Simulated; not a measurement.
## FeSi$_{2}$: projected DOS by orbital

```
CELL_PARAMETERS angstrom
2.68400 0.00000 0.00000
0.00000 2.68400 0.00000
0.00000 0.00000 5.12800
ATOMIC_POSITIONS crystal
Fe 0.00000 0.00000 0.00000
Si 0.50000 0.50000 0.27000
Si 0.50000 0.50000 0.73000
```

Atoms are numbered in the order listed.

The cell is COD entry 9016134, as deposited and not checked against the literature; nothing was relaxed. It differs from other determinations.

Computed with an electronic-structure code, DFT, PBE, all-electron LAPW, scalar-relativistic.

Numerical set-up: a Γ-centred 14×14×7 k mesh, Fermi–Dirac smearing of 0.08 eV, basis error target 0.5 meV/atom, spin-polarised from start moments Fe1 3 μB (the moments died away, and the run ended non-magnetic).

States per eV for one atom of each kind, in 0.4 eV bins named by their centres, from the Fermi level, projected on a minimal set of Löwdin-orthogonalised atomic shells; orbitals are real harmonics on the Cartesian axes, equal curves share a column, and empty bins are left out, as is all above 2.7 eV, near the top of the computed bands.

Fe1 3d:

```
# E all all_up=all_dn dz2_up=dz2_dn dxz_up=dxz_dn=dyz_up=dyz_dn dx2-y2_up=dx2-y2_dn dxy_up=dxy_dn
-11.5 0.01 0.00 0.00 0.00 0.00 0.00
-11.1 0.01 0.00 0.00 0.00 0.00 0.00
-10.7 0.01 0.01 0.00 0.00 0.00 0.00
-10.3 0.02 0.01 0.00 0.00 0.00 0.00
-9.9 0.03 0.02 0.00 0.00 0.00 0.01
-9.5 0.05 0.03 0.00 0.01 0.00 0.01
-9.1 0.06 0.03 0.00 0.01 0.00 0.01
-8.7 0.09 0.04 0.00 0.01 0.00 0.02
-8.3 0.12 0.06 0.00 0.01 0.00 0.03
-7.9 0.16 0.08 0.00 0.02 0.00 0.04
-7.5 0.12 0.06 0.00 0.02 0.00 0.01
-7.1 0.14 0.07 0.01 0.02 0.01 0.01
-6.7 0.14 0.07 0.01 0.02 0.01 0.01
-6.3 0.15 0.07 0.01 0.02 0.02 0.01
-5.9 0.19 0.10 0.02 0.02 0.02 0.01
-5.5 0.28 0.14 0.03 0.03 0.02 0.03
-5.1 0.42 0.21 0.03 0.06 0.03 0.03
-4.7 0.63 0.32 0.04 0.08 0.06 0.06
-4.3 0.77 0.39 0.05 0.09 0.10 0.06
-3.9 0.91 0.46 0.04 0.09 0.20 0.04
-3.5 1.28 0.64 0.02 0.09 0.39 0.04
-3.1 0.74 0.37 0.06 0.12 0.03 0.04
-2.7 1.30 0.65 0.15 0.14 0.11 0.10
-2.3 1.79 0.89 0.29 0.11 0.18 0.22
-1.9 3.09 1.55 0.63 0.09 0.09 0.66
-1.5 1.76 0.88 0.27 0.16 0.01 0.28
-1.1 2.48 1.24 0.04 0.49 0.01 0.20
-0.7 0.79 0.40 0.03 0.13 0.01 0.09
-0.3 0.35 0.17 0.02 0.04 0.07 0.00
0.1 0.98 0.49 0.15 0.02 0.29 0.00
0.5 1.57 0.78 0.22 0.03 0.49 0.01
0.9 0.35 0.17 0.04 0.02 0.09 0.00
1.3 0.21 0.11 0.01 0.02 0.04 0.00
1.7 0.51 0.26 0.02 0.10 0.03 0.01
2.1 0.55 0.27 0.04 0.09 0.02 0.03
2.5 0.37 0.19 0.05 0.04 0.02 0.04
```

Si2 3p:

```
# E all all_up=all_dn pz_up=pz_dn px_up=px_dn=py_up=py_dn
-13.5 0.01 0.01 0.00 0.00
-13.1 0.03 0.01 0.01 0.00
-12.7 0.04 0.02 0.01 0.01
-12.3 0.05 0.02 0.01 0.01
-11.9 0.06 0.03 0.01 0.01
-11.5 0.07 0.04 0.01 0.01
-11.1 0.09 0.04 0.02 0.01
-10.7 0.10 0.05 0.02 0.01
-10.3 0.11 0.05 0.02 0.02
-9.9 0.12 0.06 0.03 0.02
-9.5 0.13 0.06 0.03 0.02
-9.1 0.13 0.06 0.03 0.02
-8.7 0.13 0.06 0.03 0.02
-8.3 0.12 0.06 0.03 0.02
-7.9 0.13 0.07 0.03 0.02
-7.5 0.13 0.06 0.03 0.02
-7.1 0.17 0.09 0.03 0.03
-6.7 0.20 0.10 0.03 0.03
-6.3 0.22 0.11 0.04 0.04
-5.9 0.28 0.14 0.04 0.05
-5.5 0.36 0.18 0.05 0.06
-5.1 0.42 0.21 0.06 0.08
-4.7 0.56 0.28 0.10 0.09
-4.3 0.49 0.25 0.06 0.09
-3.9 0.48 0.24 0.06 0.09
-3.5 0.44 0.22 0.06 0.08
-3.1 0.33 0.16 0.07 0.05
-2.7 0.37 0.19 0.10 0.04
-2.3 0.32 0.16 0.08 0.04
-1.9 0.23 0.11 0.05 0.03
-1.5 0.08 0.04 0.01 0.01
-1.1 0.19 0.10 0.02 0.04
-0.7 0.18 0.09 0.01 0.04
-0.3 0.07 0.03 0.00 0.02
0.1 0.12 0.06 0.00 0.03
0.5 0.25 0.13 0.01 0.06
0.9 0.14 0.07 0.00 0.03
1.3 0.13 0.06 0.00 0.03
1.7 0.20 0.10 0.02 0.04
2.1 0.31 0.16 0.05 0.05
2.5 0.28 0.14 0.05 0.05
```

Fe1 4s:

```
# E all all_up=all_dn
-13.9 0.02 0.01
-13.5 0.06 0.03
-13.1 0.07 0.04
-12.7 0.08 0.04
-12.3 0.07 0.03
-11.9 0.06 0.03
-11.5 0.06 0.03
-11.1 0.05 0.03
-10.7 0.05 0.02
-10.3 0.05 0.02
-9.9 0.04 0.02
-9.5 0.03 0.02
-9.1 0.02 0.01
-8.7 0.02 0.01
-8.3 0.01 0.01
-7.9 0.02 0.01
-7.5 0.02 0.01
-7.1 0.03 0.02
-6.7 0.03 0.02
-6.3 0.03 0.02
-5.9 0.04 0.02
-5.5 0.04 0.02
-5.1 0.04 0.02
-4.7 0.05 0.03
-4.3 0.04 0.02
-3.9 0.01 0.01
-3.1 0.01 0.01
-2.7 0.04 0.02
-2.3 0.02 0.01
-1.9 0.03 0.02
-1.5 0.01 0.01
0.1 0.01 0.00
0.5 0.02 0.01
1.7 0.03 0.02
2.1 0.05 0.02
2.5 0.08 0.04
```

Si2 3s:

```
# E all all_up=all_dn
-13.9 0.01 0.01
-13.5 0.04 0.02
-13.1 0.06 0.03
-12.7 0.08 0.04
-12.3 0.08 0.04
-11.9 0.10 0.05
-11.5 0.12 0.06
-11.1 0.13 0.07
-10.7 0.15 0.08
-10.3 0.19 0.09
-9.9 0.23 0.11
-9.5 0.23 0.11
-9.1 0.21 0.10
-8.7 0.19 0.10
-8.3 0.18 0.09
-7.9 0.16 0.08
-7.5 0.10 0.05
-7.1 0.10 0.05
-6.7 0.07 0.04
-6.3 0.06 0.03
-5.9 0.06 0.03
-5.5 0.04 0.02
-5.1 0.04 0.02
-4.7 0.05 0.02
-4.3 0.05 0.03
-3.9 0.04 0.02
-3.5 0.03 0.01
-3.1 0.04 0.02
-2.7 0.05 0.02
-2.3 0.03 0.01
-1.9 0.02 0.01
-1.5 0.01 0.00
-1.1 0.02 0.01
-0.7 0.02 0.01
0.1 0.01 0.00
0.5 0.04 0.02
0.9 0.04 0.02
1.3 0.04 0.02
1.7 0.21 0.10
2.1 0.23 0.12
2.5 0.17 0.08
```

The run behind this (3 atoms in its input) took 3.7 min of wall time on one thread (processor not recorded). The program was a development build.
